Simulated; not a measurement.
# Relativistic treatment of LaMg

```
La Mg
1.0
     3.97752    0.00000    0.00000
     0.00000    3.97752    0.00000
     0.00000    0.00000    3.97752
La Mg
1 1
Direct
  0.50000 0.50000 0.50000
  0.00000 0.00000 0.00000
```

Atoms are numbered in the order listed.

Structure from Materials Project entry mp-1104 (possibly hypothetical), not relaxed further.

One fixed cell is solved with PBEsol by PAW (frozen-core files) under different relativistic treatments. Pressure is positive in compression.

Sampling and basis: a Γ-centred 8×8×8 k mesh, Fermi–Dirac smearing of 0.08 eV, cutoff 420 eV, no spin polarisation; the PAW files were made with PBE, and the program remakes their frozen cores for this functional.

| setting | P (GPa) | lowest level at Γ above −25 eV, from the valence-band top or, without a gap, the Fermi level (eV) |
| --- | --- | --- |
| scalar-relativistic | -1.61 | ? |
| with spin–orbit coupling | -1.62 | ? |

(1) Fill in "lowest level at Γ above −25 eV, from the valence-band top or, without a gap, the Fermi level (eV)" for the row "with spin–orbit coupling".

(2) Give the missing entry: row "scalar-relativistic", column "lowest level at Γ above −25 eV, from the valence-band top or, without a gap, the Fermi level (eV)".

## Answers

(1) -18.11.

(2) -16.37.

Cost: of two timed runs behind this (inputs of 2 atoms), the shorter took 15 s of wall time and the longer 22 s, on one thread (processor not recorded). The program was a development build.
